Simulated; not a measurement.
Wanted: the native input for a run.

```yaml
Task: single point
Functional: PBE
Potentials_or_basis: built-in PAW
Cutoff: "420 eV (not typed: the program's choice for these potentials)"
k_mesh: 9 × 9 × 9
Occupations: fermi-dirac, width 0.05 eV
Spin: no spin polarisation
```

Th2TeN2:

```
CELL_PARAMETERS angstrom
-2.04695 2.04695 6.50700
2.04695 -2.04695 6.50700
2.04695 2.04695 -6.50700
ATOMIC_POSITIONS crystal
Th 0.65792 0.66269 0.01551
Th 0.35428 0.34111 0.00610
Te 0.00602 0.99674 0.99983
N 0.75950 0.23178 0.49320
N 0.25245 0.74358 0.49620
```

The cell isn't the ideal one: atoms moved at random, drawn with an rms of 0.05 Å.

One way to write it, as run:

input.yaml

```yaml
crystal:
  lattice:
    - [-2.04695, 2.04695, 6.507]
    - [2.04695, -2.04695, 6.507]
    - [2.04695, 2.04695, -6.507]
  atoms:
    - { symbol: Th, position: [0.657924, 0.662688, 0.015513] }
    - { symbol: Th, position: [0.354277, 0.341112, 0.0061] }
    - { symbol: Te, position: [0.006022, -0.003256, -0.000166] }
    - { symbol: "N", position: [0.759504, 0.231779, 0.493203] }
    - { symbol: "N", position: [0.252452, 0.74358, 0.496202] }
hamiltonian:
  xc: pbe
  pseudopotentials: { kind: paw }
kpoints:
  mp_grid: { grid: [9, 9, 9] }
scf:
  occupations: { method: fermi_dirac, width: 0.05 }
output:
  forces: true
  stress: true
  eigenvalues: true
```

Potentials or basis: built-in PAW.

The run is started by

```console
$ dft run input.yaml --threads 2 --pin off --max-ram 5120MiB --backend cpu --events-out ev --progress --plain --runs-dir out
```

Results of the run:

```yaml
Pressure: -3.9 GPa
Largest_force: 2.900 eV/Å
Band_gap_on_the_k_mesh: 1.16 eV, direct
```

Caveat: odd divisions of the mesh miss points on the zone boundary, where band edges often lie, so the gap on the mesh can be too wide; spin-orbit coupling is left out, which moves the levels of the heavy elements.

Run time: 72 s on 2 threads of Arm Neoverse V1 (shared host), peak memory 1.1 GiB.
